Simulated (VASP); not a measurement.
A run of VASP 6.6.1 is set up as follows.

The input INCAR:

```
SYSTEM = MgTe
ALGO = Normal
EDIFF = 1E-8
ENCUT = 520
GGA = BF
ISIF = 2
ISMEAR = 0
LASPH = .True.
LCHARG = .False.
LEPSILON = .True.
LREAL = .False.
LUSE_VDW = .True.
LWAVE = .False.
NELM = 100
PREC = Accurate
SIGMA = 0.05
ZAB_VDW = -1.8867
```

The input KPOINTS:

```
k-points
0
Gamma
  7 7 4
  0 0 0
```

POSCAR

```
MgTe
1.0
    4.2142942200      0.0000000000      0.0000000000
   -2.1071471100      3.6496858500      0.0000000000
    0.0000000000      0.0000000000      6.8621117800
Mg Te
2 2
Direct
    0.9926920000      0.9975440000      0.4985140000
    0.0431130000      0.0342080000      0.0264750000
    0.3199420000      0.6503930000      0.2429740000
    0.6621160000      0.3287970000      0.7435300000
```

Potentials or basis: VASP PAW PBE potentials, release 54 (Mg, Te).

Run with:

```bash
$ cat potpaw_PBE.54/Mg/POTCAR potpaw_PBE.54/Te/POTCAR > POTCAR
$ mpirun -np 1 vasp_std > vasp.out
```

**Question.** What does it give for the electronic dielectric tensor (diagonal)?

**Answer.** 9.07, 8.97, 8.80.

**Question.** What does it give for the Born charges (mean of the diagonal)?

**Answer.** Mg +2.64, +2.59; Te -2.53, -2.70 e.

**Question.** Predict the band gap on the k mesh.

**Answer.** 1.04 eV, indirect (least direct gap 1.80 eV).

Born effective charge tensors (e):
atom 1, Mg
```
 2.62  0.00  0.00
 0.00  2.65 -0.01
 0.00  0.00  2.64
```
atom 2, Mg
```
 2.61  0.00 -0.01
 0.00  2.60 -0.02
-0.01 -0.04  2.57
```
atom 3, Te
```
-2.57  0.03  0.02
 0.03 -2.69  0.03
 0.02  0.04 -2.31
```
atom 4, Te
```
-2.65 -0.03 -0.01
-0.03 -2.56  0.00
-0.01  0.00 -2.90
```

Caveat: spin-orbit coupling is left out, which moves the levels of the heavy elements; an odd mesh through Γ misses points on the zone boundary, where band edges often lie.

Time and hardware: the VASP run behind this (4 atoms in its input) took 24 min of wall time on one MPI rank of Intel Xeon Platinum 8488C (Sapphire Rapids). The host was shared with other jobs, which can slow a run.
